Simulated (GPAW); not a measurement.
Runs of GPAW 26.7.0 on HfO2. Symmetry: Fm-3m, No. 225, cubic system. The conventional cell has a = 5.115 Å, b = 5.115 Å, c = 5.115 Å, α = 90.00°, β = 90.00°, γ = 90.00°. Hf (site symmetry m-3m) is surrounded by 8 O at 2.21 Å. Around O (site symmetry -43m) lie 4 Hf at 2.21 Å. Measurements of this composition are mostly on another form, of space group No. 14.

```csv
task,level,potentials or basis,spin,cell,k mesh,smearing,optimizer,fmax,max steps,convergence,band path,gap on the mesh (eV),pressure (GPa),relaxed volume (Å³/atom)
single point,PBE,"GPAW PAW data sets (gpaw-data 1.2.1), pw",off,as given,9 × 9 × 9,gaussian 0.02 eV,-,-,-,-,-,3.84,-2.8,-
single point,PBE,"GPAW PAW data sets (gpaw-data 1.2.1), pw",off,as given,9 × 9 × 9,gaussian 0.011 eV,-,-,-,-,-,3.84,-2.8,-
single point,PBEsol,"PAW data sets generated in the run's folder for this functional, pw",off,as given,9 × 9 × 9,gaussian 0.02 eV,-,-,-,-,-,(b),-10.3,-
relaxation of cell and atoms,LDA,"the program's PAW data sets (release 1.2.1) made for this functional, pw",off,relaxed,9 × 9 × 9,fermi-dirac 0.05 eV,LBFGS,0.05 eV/Å,60,density=1e-05 forces=0.0001,-,(c),-0.1,10.39
single point,PBE,"GPAW PAW data sets (gpaw-data 1.2.1), pw",off,as given,9 × 9 × 9,gaussian 0.024 eV,-,-,-,-,-,3.84,-2.8,-
single point,PBE,"GPAW PAW data sets (gpaw-data 1.2.1), pw",off,as given,9 × 9 × 9,gaussian 0.022 eV,-,-,-,-,-,3.84,-2.8,-
single point,PBE,"GPAW PAW data sets (gpaw-data 1.2.1), pw",off,as given,9 × 9 × 9,gaussian 0.025 eV,-,-,-,-,-,3.84,-2.8,-
band structure,r2SCAN,"GPAW PAW data sets (gpaw-data 1.2.1), pw","SOC, no magnetisation",as given,7 × 7 × 7,fermi-dirac 0.05 eV,-,-,-,-,"GXWKGLUWLK,UX",4.38,-8.5,-
relaxation of cell and atoms,BLYP,"PAW data sets generated in the run's folder for this functional, pw",off,relaxed,9 × 9 × 9,fermi-dirac 0.05 eV,BFGS,0.02 eV/Å,100,density=1e-05 forces=0.0001,-,(a),0.0,11.25
single point,PBE,"GPAW PAW data sets (gpaw-data 1.2.1), pw",off,as given,9 × 9 × 9,gaussian 0.012 eV,-,-,-,-,-,3.84,-2.8,-
single point,PBE,"GPAW PAW data sets (gpaw-data 1.2.1), pw",off,as given,9 × 9 × 9,gaussian 0.013 eV,-,-,-,-,-,3.84,-2.8,-
single point,PBE,"GPAW PAW data sets (gpaw-data 1.2.1), pw",off,as given,9 × 9 × 9,gaussian 0.015 eV,-,-,-,-,-,3.84,-2.8,-
```

Alike in all rows: cutoff (eV) 800.

Question: Estimate the missing entries.

Answer: (a) 3.86; (b) 3.70; (c) 3.82.

Caveats: spin-orbit coupling is left out, which moves the levels of the heavy elements (some runs); an odd mesh through Γ misses points on the zone boundary, where band edges often lie (some runs); the real-space grid changes only in steps as the cell moves (some runs); spin-orbit coupling was added after a scalar SCF, so levels and gaps hold it while energy, forces, pressure and moments don't (some runs); this program's spin-orbit splittings come out too wide for heavy elements (some runs); the PAW data sets were made with another functional, which shifts forces and pressure a little (some runs); the mesh misses the band edges, which the band path finds closer together (some runs).

A k mesh can miss the band edges, and rows without SOC leave out spin-orbit coupling on Hf.

Wall-clock times with 3 atoms in the input: PBE single point (7 runs), 23 to 31 s each; PBEsol single point, 36 s; BLYP cell relaxation, 71 s; LDA cell relaxation, 77 s; r2SCAN band structure, 1.8 min. They ran on one thread of Arm Neoverse V1 or Arm Neoverse V2. Each time covers all that its run computed. The hosts were shared with other jobs.
